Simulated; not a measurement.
Input, command and steps of a relaxation.

```yaml
crystal:
  lattice:
    - [5.232897, 0.320295, -0.11066]
    - [0.320295, 5.164518, 0.015142]
    - [-0.11066, 0.015142, 5.751566]
  atoms:
    - { symbol: Ba, position: [0.3086681744, 0.0295494451, 0.9248392815] }
    - { symbol: Ba, position: [0.0824813223, 0.3947153539, 0.3900243649] }
    - { symbol: Hf, position: [0.6094031691, 0.978289948, 0.4360271005] }
    - { symbol: Hf, position: [0.7768419328, 0.433789269, 0.8809337705] }
    - { symbol: "N", position: [0.0491695707, 0.8992851922, 0.5329134019] }
    - { symbol: "N", position: [0.4438625988, 0.6290407007, 0.6329903344] }
    - { symbol: "N", position: [0.8262266101, 0.8853312158, 0.027187064] }
    - { symbol: "N", position: [0.5262505726, 0.5828922022, 0.2269771045] }
  symmetry: { detect: false }
basis:
  ecutwfc: 500
kpoints:
  mp_grid: { grid: [3, 3, 2], shift: [0.0, 0.0, 0.5] }
hamiltonian:
  xc: r2scan
scf:
  occupations: { method: gaussian, width: 0.1 }
  lower_state_search: "off"
output:
  forces: true
  stress: true
  eigenvalues: true
relax:
  adjacent_minimum: "off"
  f_tol: 0.04
  max_steps: 70
  cell: { stress_tol: 0.3 }
```

```bash
dft run input.yaml --threads 2 --pin off --max-ram 4096MiB --backend cpu --events-out ev --progress --plain --runs-dir out
```

Level of theory: DFT r2SCAN, scalar-relativistic, plane waves, PAW.

Of 18 frames 10 are shown, positions in Å and forces in eV/Å; the SCF threshold varies from step to step. Steps run on the plane waves of an earlier cell, with a Pulay correction in the pressure. The basis is chosen afresh for the last frame, the zero of the energies, and can be on the way; energy and pressure step there, also at an unchanged geometry. Here that happened at step 16 (-6 meV/atom, 0.5 GPa); the frames before carry an error of that size.

```xyz
8
Lattice="5.2329 0.3203 -0.1107 0.3203 5.1645 0.0151 -0.1107 0.0151 5.7516" Properties=species:S:1:pos:R:3:forces:R:3 pbc="T T T" step=1 free_energy_over_end_meV_per_atom=1996.40 pressure_GPa=-14.17
Ba    1.5224    0.2655    5.2856   -0.9720   -2.2090    0.1480
Ba    0.5149    2.0708    2.2401    0.1590    2.4480   -0.3360
Hf    3.4540    5.2542    2.4552    4.2600   -5.5940   -1.1000
Hf    4.1066    2.5025    4.9874   -4.7170    5.3830    1.6080
N     0.4864    4.6682    3.0733   -3.5740    1.9260   -0.5280
N     2.4541    3.4004    3.6011    4.1960   -1.5550    1.7770
N     4.6041    4.8374    0.0783   -0.8050    0.9610   -0.0800
N     2.9154    3.1824    1.2561    1.4520   -1.3600   -1.4890
8
Lattice="5.1638 0.2542 -0.1225 0.2652 4.9179 -0.0175 -0.1207 -0.0201 5.7292" Properties=species:S:1:pos:R:3:forces:R:3 pbc="T T T" step=3 free_energy_over_end_meV_per_atom=982.03 pressure_GPa=-0.81
Ba    1.4148    0.1112    5.2580   -1.3390   -0.5660   -0.2650
Ba    0.5264    2.0675    2.2042    1.2130    1.0010   -0.0390
Hf    3.5624    4.7033    2.3267    0.5670   -1.8760   -1.8580
Hf    3.7967    2.5939    5.0681    0.3270    2.1330    2.6900
N     0.2347    4.5148    3.0023   -1.2190    0.6590    0.0160
N     2.5913    3.1098    3.6775    0.8270   -0.3050    0.1610
N     4.4532    4.6047    0.0401   -0.2570    0.4580    0.2570
N     2.9211    2.9021    1.1087   -0.1180   -1.5040   -0.9620
8
Lattice="5.5323 -0.0748 -0.1367 -0.0170 4.6009 0.0096 -0.1427 0.0160 5.9451" Properties=species:S:1:pos:R:3:forces:R:3 pbc="T T T" step=5 free_energy_over_end_meV_per_atom=574.11 pressure_GPa=-0.80
Ba    1.2978   -0.0288    5.3088    0.2860    0.0350   -0.3680
Ba    0.7119    2.0227    2.3332   -0.2600    0.1870    0.0940
Hf    3.5807    4.0945    2.2027    0.7690   -0.1870   -0.4570
Hf    3.9088    2.3377    5.4673   -0.7690    0.8940   -0.3380
N    -0.1859    4.3157    3.1141   -0.2210   -0.3150    0.4250
N     2.7024    2.7282    3.9097    0.0300   -0.0500    0.5560
N     4.4342    4.2451    0.1633    0.2130    0.5460    0.1120
N     2.9327    2.3146    1.1413   -0.0470   -1.1090   -0.0220
8
Lattice="5.8870 -0.1943 -0.1934 -0.0825 4.1530 0.1725 -0.2231 0.2023 6.0013" Properties=species:S:1:pos:R:3:forces:R:3 pbc="T T T" step=7 free_energy_over_end_meV_per_atom=348.01 pressure_GPa=-0.13
Ba    1.3397    0.1519    5.2497    0.1380   -0.0150    0.0150
Ba    0.7621    1.8832    2.4084   -0.0540    0.3760   -0.4780
Hf    3.7961    3.6858    2.2443   -0.1200    0.2480    0.3240
Hf    4.0138    2.2199    5.5777   -0.1920   -0.1190   -0.7900
N    -0.3781    3.9373    3.4048   -0.7140   -0.6910    0.2640
N     2.7222    2.5403    4.0626   -0.1020    0.1860    0.2540
N     4.6839    3.9021    0.2831    0.6000    0.7500   -0.0090
N     3.0857    1.8661    1.2189    0.4430   -0.7350    0.4210
8
Lattice="6.1516 -0.2216 -0.2246 -0.0651 3.7714 0.4055 -0.2794 0.4638 5.9845" Properties=species:S:1:pos:R:3:forces:R:3 pbc="T T T" step=9 free_energy_over_end_meV_per_atom=152.43 pressure_GPa=2.34
Ba    1.3698    0.3747    5.2042   -0.0370    0.0690   -0.0140
Ba    0.7761    1.8424    2.4003   -0.1920    0.2370   -0.2150
Hf    3.9426    3.4452    2.4404   -0.3520   -0.8640    0.2790
Hf    4.1858    2.2456    5.5903    0.0660    1.1810   -0.6920
N    -0.5418    3.6527    3.7273   -0.1700   -0.7550    0.6950
N     2.7386    2.5263    4.1912   -0.0100    0.3290   -0.3240
N     5.0440    3.6213    0.4850    0.9500   -0.2120    0.2130
N     3.3248    1.5950    1.3558   -0.2560    0.0140    0.0580
8
Lattice="6.2596 -0.2309 -0.2186 -0.0582 3.6622 0.5353 -0.2839 0.6082 5.9861" Properties=species:S:1:pos:R:3:forces:R:3 pbc="T T T" step=10 free_energy_over_end_meV_per_atom=87.26 pressure_GPa=2.65
Ba    1.4034    0.5046    5.1925    0.0390    0.1440    0.1220
Ba    0.7234    1.8502    2.4341   -0.1640    0.0960   -0.0480
Hf    3.9939    3.3518    2.5886   -0.4210   -1.3180   -0.2680
Hf    4.3003    2.3754    5.6030    0.5390    1.1630   -0.2990
N    -0.6262    3.5500    3.9401    0.0290   -0.8460    0.7840
N     2.7678    2.6079    4.2505    0.1240    0.2380   -0.2480
N     5.2686    3.5465    0.6245    0.4760   -0.2390    0.2290
N     3.4150    1.5404    1.4173   -0.6220    0.7630   -0.2720
8
Lattice="6.2947 -0.1970 -0.2753 -0.0163 3.5754 0.5872 -0.3491 0.6687 6.0600" Properties=species:S:1:pos:R:3:forces:R:3 pbc="T T T" step=12 free_energy_over_end_meV_per_atom=15.28 pressure_GPa=1.08
Ba    1.4120    0.6742    5.3097    0.0720    0.0440    0.1260
Ba    0.6836    1.7127    2.4948   -0.1100    0.0430   -0.0820
Hf    3.9677    3.2476    2.5832    0.0060   -0.4130   -0.1000
Hf    4.4001    2.5273    5.5718    0.1290    0.3790   -0.1000
N    -0.7013    3.2705    4.1284    0.0620   -0.2920    0.1880
N     2.7745    2.7418    4.2632   -0.0140    0.0810   -0.0550
N     5.4303    3.5233    0.6759    0.0740   -0.1200    0.1520
N     3.3449    1.5776    1.3680   -0.2200    0.2790   -0.1300
8
Lattice="6.2749 -0.1067 -0.3506 0.0725 3.5647 0.6132 -0.4315 0.7006 6.1337" Properties=species:S:1:pos:R:3:forces:R:3 pbc="T T T" step=14 free_energy_over_end_meV_per_atom=6.29 pressure_GPa=-0.38
Ba    1.3180    0.8994    5.4011    0.0450    0.0120   -0.0550
Ba    0.7159    1.5756    2.4845   -0.0410   -0.0120    0.0540
Hf    4.0078    3.2686    2.5696    0.0370   -0.0050    0.0120
Hf    4.3739    2.6644    5.5785   -0.0430    0.0060   -0.0130
N    -0.6669    3.0927    4.2416    0.0830    0.0070   -0.0480
N     2.7737    2.9467    4.2569   -0.0830   -0.0060    0.0500
N     5.4954    3.5694    0.6738    0.0580   -0.0140    0.0050
N     3.3176    1.6632    1.3406   -0.0570    0.0120   -0.0040
8
Lattice="6.2641 -0.1017 -0.3562 0.0777 3.5512 0.6158 -0.4374 0.7037 6.1445" Properties=species:S:1:pos:R:3:forces:R:3 pbc="T T T" step=16 free_energy_over_end_meV_per_atom=0.38 pressure_GPa=0.49
Ba    1.3140    0.9157    5.4073    0.0110    0.0030    0.0060
Ba    0.7105    1.5590    2.4905   -0.0090   -0.0030   -0.0060
Hf    3.9985    3.2582    2.5756    0.0230    0.0040   -0.0140
Hf    4.3680    2.6660    5.5821   -0.0250   -0.0040    0.0130
N    -0.6605    3.0789    4.2495   -0.0170    0.0020   -0.0020
N     2.7629    2.9470    4.2644    0.0170   -0.0020    0.0020
N     5.4988    3.5588    0.6723    0.0060   -0.0040    0.0060
N     3.3052    1.6618    1.3408   -0.0060    0.0040   -0.0060
8
Lattice="6.2976 -0.1111 -0.3700 0.0710 3.5425 0.6194 -0.4534 0.7088 6.1549" Properties=species:S:1:pos:R:3:forces:R:3 pbc="T T T" step=18 free_energy_over_end_meV_per_atom=0.00 pressure_GPa=0.04
Ba    1.3144    0.9154    5.4132    0.0080    0.0020   -0.0060
Ba    0.7009    1.5579    2.4940   -0.0100   -0.0020    0.0050
Hf    4.0064    3.2435    2.5740    0.0070    0.0040   -0.0140
Hf    4.3771    2.6612    5.5823   -0.0030   -0.0040    0.0170
N    -0.6837    3.0779    4.2602   -0.0010    0.0050    0.0120
N     2.7695    2.9380    4.2664    0.0010   -0.0050   -0.0140
N     5.5206    3.5446    0.6703    0.0230   -0.0030   -0.0100
N     3.3162    1.6513    1.3314   -0.0240    0.0030    0.0090
```

Time: 6.8 min on 2 threads of AMD EPYC 7R43 64-Core Processor (Zen 3), on a shared host, peak memory 0.76 GiB.

The k mesh is coarse. Spin–orbit coupling is left out, which can shift energies with elements as heavy as these.